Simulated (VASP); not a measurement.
# Si2N2O: relaxation of cell and atoms with PBEsol

The system is Si2N2O.

```xyz
10
Lattice="4.4449 -2.7521 0.0000 4.4449 2.7521 0.0000 0.0000 0.0000 4.8586" Properties=species:S:1:pos:R:3 pbc="T T T"
Si    1.5747    0.8281    1.3152
Si    7.3150   -0.8281    3.7445
Si    1.5747   -0.8281    3.7445
Si    7.3150    0.8281    1.3152
N     1.9492    0.6804    2.9881
N     6.9406   -0.6804    0.5588
N     1.9492   -0.6804    0.5588
N     6.9406    0.6804    2.9881
O     4.4449   -1.6032    1.0752
O     4.4449    1.6032    3.5045
```

The cell comes from a database or a generator and needn't be the stable form of this composition.

| Quantity | Value |
| --- | --- |
| Program | VASP 6.6.1 |
| Task | relaxation of cell and atoms |
| Functional | PBEsol |
| Potentials or basis | VASP PAW PBE potentials, release 64 (Si, N, O) |
| Cutoff | 600 eV |
| k mesh | 4 × 4 × 4 |
| Occupations | gaussian, width 0.02 eV |
| Spin | no spin polarisation |
| Further INCAR settings | ALGO = Normal; EDIFF = 1e-07; IBRION = 2; EDIFFG = -0.005; NSW = 90; ISIF = 3 |

```json
{
 "Relaxed volume": "11.99 Å³/atom",
 "Relaxed cell": "a = 5.248 Å, b = 5.248 Å, c = 4.867 Å, α = 90.00°, β = 90.00°, γ = 63.45°",
 "Space group after relaxing (to 0.05 Å)": "Cmc2_1 (No. 36)",
 "Energy gained by relaxing": "1.1 meV/atom",
 "Ionic steps": "25",
 "Pressure after relaxing": "0.0 GPa",
 "Largest force after relaxing": "0.005 eV/Å",
 "Band gap on the k mesh": "4.94 eV, direct"
}
```

Forces in eV/Å, atoms in the order of the input:
```
Si  -0.001  0.002  0.001
Si   0.001 -0.002  0.001
Si  -0.001 -0.002  0.001
Si   0.001  0.002  0.001
N   -0.001 -0.002 -0.002
N    0.001  0.002 -0.002
N   -0.001  0.002 -0.002
N    0.001 -0.002 -0.002
O    0.000  0.004  0.002
O    0.000 -0.004  0.002
```

Step by step:
| step | energy change (eV) | largest force (eV/Å) | pressure (GPa) | volume (Å³) |
| --- | --- | --- | --- | --- |
| 1 | 0.0000 | 0.1454 | 2.39 | 118.87 |
| 2 | 0.0118 | 0.3015 | -3.23 | 121.94 |
| 3 | -0.0099 | 0.0913 | 0.06 | 120.09 |
| 4 | -0.0095 | 0.1273 | -0.22 | 120.27 |
| 5 | -0.0102 | 0.0323 | -0.05 | 120.16 |
| 6 | -0.0104 | 0.0266 | -0.01 | 120.13 |
| 7 | -0.0104 | 0.0227 | 0.02 | 120.11 |
| 8 | -0.0105 | 0.0149 | 0.00 | 120.10 |
| 9 | -0.0105 | 0.0198 | 0.00 | 120.09 |
| 10 | -0.0106 | 0.0185 | -0.01 | 120.08 |
| 11 | -0.0106 | 0.0207 | -0.04 | 120.06 |
| 12 | -0.0107 | 0.0135 | -0.02 | 120.04 |
| 13 | -0.0107 | 0.0170 | -0.01 | 120.01 |
| 14 | -0.0107 | 0.0158 | 0.00 | 120.00 |
| 15 | -0.0108 | 0.0128 | 0.04 | 119.96 |
| 16 | -0.0108 | 0.0238 | 0.09 | 119.89 |
| 17 | -0.0108 | 0.0159 | 0.06 | 119.93 |
| 18 | -0.0108 | 0.0111 | 0.04 | 119.93 |
| 19 | -0.0108 | 0.0071 | 0.02 | 119.93 |
| 20 | -0.0108 | 0.0078 | 0.02 | 119.93 |
| 21 | -0.0108 | 0.0062 | 0.00 | 119.93 |
| 22 | -0.0109 | 0.0059 | -0.03 | 119.95 |
| 23 | -0.0109 | 0.0067 | -0.04 | 119.95 |
| 24 | -0.0109 | 0.0053 | -0.03 | 119.94 |
| 25 | -0.0109 | 0.0050 | 0.00 | 119.91 |

Final structure:
```cif
data_structure
_symmetry_space_group_name_H-M 'P 1'
_symmetry_Int_Tables_number 1
_cell_length_a 5.2482
_cell_length_b 5.2482
_cell_length_c 4.8670
_cell_angle_alpha 90.000
_cell_angle_beta 90.000
_cell_angle_gamma 63.449
_cell_volume 119.91
loop_
_atom_site_label
_atom_site_type_symbol
_atom_site_fract_x
_atom_site_fract_y
_atom_site_fract_z
_atom_site_occupancy
Si1 Si 0.02609 0.32746 0.27102 1
Si2 Si 0.97391 0.67254 0.77102 1
Si3 Si 0.32746 0.02609 0.77102 1
Si4 Si 0.67254 0.97391 0.27102 1
N1 N 0.09449 0.34251 0.61604 1
N2 N 0.90551 0.65749 0.11604 1
N3 N 0.34251 0.09449 0.11604 1
N4 N 0.65749 0.90551 0.61604 1
O1 O 0.78909 0.21091 0.21860 1
O2 O 0.21091 0.78909 0.71860 1
```

Levels at points of the mesh, in eV from the valence-band top:
```csv
k point,band 21,band 22,band 23,band 24,band 25,band 26,band 27,band 28
"(0.00, 0.00, 0.00)",-1.70,-1.07,-0.86,0.00,4.94,6.33,6.38,7.17
"(0.50, 0.00, 0.00)",-1.85,-1.31,-0.72,-0.42,6.74,6.76,6.90,6.96
"(0.50, 0.50, 0.00)",-2.20,-0.98,-0.48,-0.26,6.24,6.54,6.96,7.30
"(0.00, 0.00, 0.50)",-1.46,-1.46,-0.23,-0.23,5.70,5.70,6.27,6.27
"(0.50, 0.00, 0.50)",-1.48,-1.48,-0.69,-0.69,6.75,6.75,6.85,6.85
"(0.50, 0.50, 0.50)",-1.59,-1.59,-0.64,-0.64,5.95,5.95,6.88,6.88
```

Run time: 10 min on 1 thread of Intel(R) Xeon(R) 6975P-C (Granite Rapids), with other jobs on the host, peak memory 0.3 GiB.

Caveat: the PAW data sets were made with another functional, which shifts forces and pressure a little.
